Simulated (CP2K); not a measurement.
**TlCl under changes of volume**

One of the cells (28.179 Å³/atom); the others are scaled copies at fixed shape and fractional positions:

```
CELL_PARAMETERS angstrom
3.83400 0.00000 0.00000
0.00000 3.83400 0.00000
0.00000 0.00000 3.83400
ATOMIC_POSITIONS crystal
Tl 0.00000 0.00000 0.00000
Cl 0.50000 0.50000 0.50000
```

```yaml
Program: CP2K 2026.2
Functional: PBEsol
Potentials_or_basis: POTENTIAL_UZH Tl GTH-PBE-q13, Cl GTH-PBE-q7; TZVP-MOLOPT-PBE-GTH basis
Density_cutoff: 6123 eV
k_mesh: 7 × 7 × 7
Occupations: fermi-dirac, width 0.05 eV
Spin: no spin polarisation
```

| volume (Å³/atom) | energy over the lowest point (meV/atom) | pressure (GPa) | gap on the mesh (eV) |
| --- | --- | --- | --- |
| 26.488 | ? | ? | ? |
| 27.052 | 0.00 | 0.0 | 2.30 |
| 27.615 | 1.04 | -0.6 | 2.33 |
| 28.179 | 3.99 | -1.1 | 2.36 |
| 28.743 | 8.62 | -1.5 | 2.38 |
| 29.306 | 14.72 | -1.9 | 2.41 |
| 29.870 | 22.11 | -2.3 | 2.43 |

What does the run at 26.488 Å³/atom give?

Energy over the lowest point 1.14 meV/atom; pressure 0.7 GPa; gap on the mesh 2.27 eV.

Worked out: A Birch-Murnaghan fit of order 3 (a polynomial in V^(-2/3)) to the other rows has its minimum at 27.05 Å³/atom with B0 = V·E''(V) = 30 GPa and B' = 5.2. It gives 1.14 meV/atom at 26.488 Å³/atom, against the run's 1.14, and -dE/dV = 0.7 GPa, against 0.7. A straight line through the other rows of the gap, of slope 1.31 eV per unit of ln V (its deformation potential), extrapolates to 2.27 eV, against the run's 2.27.

Energies are extrapolated to zero smearing.

Caveats: the potentials were made for another functional, which shifts forces and pressure; spin-orbit coupling is left out, which as a rule narrows the gap of such compounds by several tenths of an eV; an odd mesh through Γ misses points on the zone boundary, where band edges often lie; the basis of atomic orbitals isn't converged, which shifts pressures, moduli and gaps.

Run times: 7 timed runs behind this (PBEsol single point; inputs of 2 atoms) took 17 to 42 s of wall time each (median 20 s), on one thread of Intel Xeon 6975P-C (Granite Rapids). Launch command: `OMP_NUM_THREADS=1 cp2k.psmp -i tlcl_eos.inp -o tlcl_eos.out`. The hosts were shared with other jobs.
